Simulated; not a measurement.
Li3In2 under changes of volume

One of the cells (19.185 Å³/atom); the others are scaled copies at fixed shape and fractional positions:

```xyz
5
Lattice="2.3740 1.3706 4.9133 -2.3740 1.3706 4.9133 0.0000 -2.7413 4.9133" Properties=species:S:1:pos:R:3 pbc="T T T"
In    0.0000    0.0000    3.0276
In    0.0000    0.0000   11.7124
Li    0.0000    0.0000    8.8587
Li    0.0000    0.0000    5.8813
Li    0.0000    0.0000    0.0000
```

| Quantity | Value |
| --- | --- |
| Program | unnamed code |
| Functional | PBE |
| Potentials or basis | built-in PAW |
| Cutoff | 420 eV (not typed: the program's choice for these potentials) |
| k mesh | 7 × 7 × 7 |
| Occupations | fermi-dirac, width 0.05 eV |
| Spin | no spin polarisation |

```tsv
volume (Å³/atom)	energy over the lowest point (meV/atom)	pressure (GPa)	largest force (eV/Å)
18.034	10.06	2.6	0.229
18.417	4.79	1.8	0.199
18.801	1.51	1.0	0.171
19.185	0.00	0.3	0.148
19.569	?	?	?
19.952	1.64	-0.9	0.138
20.336	4.48	-1.4	0.134
```

**Question.** What does the run at 19.569 Å³/atom give?

**Answer.** Energy over the lowest point 0.10 meV/atom; pressure -0.4 GPa; largest force 0.143 eV/Å.

Worked out: A Birch-Murnaghan fit of order 3 (a polynomial in V^(-2/3)) to the other rows has its minimum at 19.35 Å³/atom with B0 = V·E''(V) = 32 GPa and B' = 4.4 at fixed shape and positions, which overstates the stiffness. It gives 0.10 meV/atom at 19.569 Å³/atom, against the run's 0.10, and -dE/dV = -0.4 GPa, against -0.4.

Energies are extrapolated to zero smearing.

Time and hardware: 7 timed runs behind this (PBE single point; inputs of 5 atoms) took 4 to 6.3 s of wall time each (median 5.1 s), on one thread of Intel Xeon at 2.3 GHz. Launch command: `dft run input.yaml --threads 1 --pin off --max-ram 3584MiB --backend cpu --events-out ev --progress --plain --runs-dir out`. The hosts were shared, so the times are rough. The program was a development build.
